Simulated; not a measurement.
## TaRu under changes of volume

One of the cells (16.122 Å³/atom); the others are scaled copies at fixed shape and fractional positions:

```
Ta Ru
1.0
     1.65412   -2.34161    0.00000
     1.65412    2.34161    0.00000
     0.00000    0.00000    4.16242
Ta Ru
1 1
Cartesian
  1.6541 0.0000 2.0812
  0.0000 0.0000 0.0000
```

The cell comes from a database or a generator and needn't be the stable form of this composition.

```yaml
Program: an electronic-structure code
Functional: PBEsol
Potentials_or_basis: built-in PAW
Cutoff: "420 eV (not typed: the program's choice for these potentials)"
k_mesh: 10 × 10 × 7
Occupations: fermi-dirac, width 0.05 eV
Spin: no spin polarisation
```

```csv
volume (Å³/atom),energy over the lowest point (meV/atom),pressure (GPa)
15.155,8.31,7.2
15.477,0.00,1.3
15.800,2.98,-4.0
16.122,?,?
16.445,38.20,-13.0
16.767,68.40,-16.8
17.090,105.83,-20.2
```

Problem. What does the run at 16.122 Å³/atom give?

Solution. Energy over the lowest point 16.07 meV/atom; pressure -8.7 GPa.

Worked out: A Birch-Murnaghan fit of order 3 (a polynomial in V^(-2/3)) to the other rows has its minimum at 15.55 Å³/atom with B0 = V·E''(V) = 264 GPa and B' = 4.5 at fixed shape and positions, which overstates the stiffness. It gives 16.06 meV/atom at 16.122 Å³/atom, against the run's 16.07, and -dE/dV = -8.8 GPa, against -8.7.

Energies are extrapolated to zero smearing.

Caveats: the PAW data sets come from PBE, with cores solved anew for the run's functional, which leaves a small shift of forces and pressure.

Timing: 7 timed runs behind this (PBEsol single point; inputs of 2 atoms) took 3.1 to 5.2 s of wall time each (median 4 s), on one thread of Intel Xeon at 2.3 GHz. Launch command: `dft run input.yaml --threads 1 --pin off --max-ram 3584MiB --backend cpu --events-out ev --progress --plain --runs-dir out`. The hosts were shared, so the times are rough. The program was a development build.
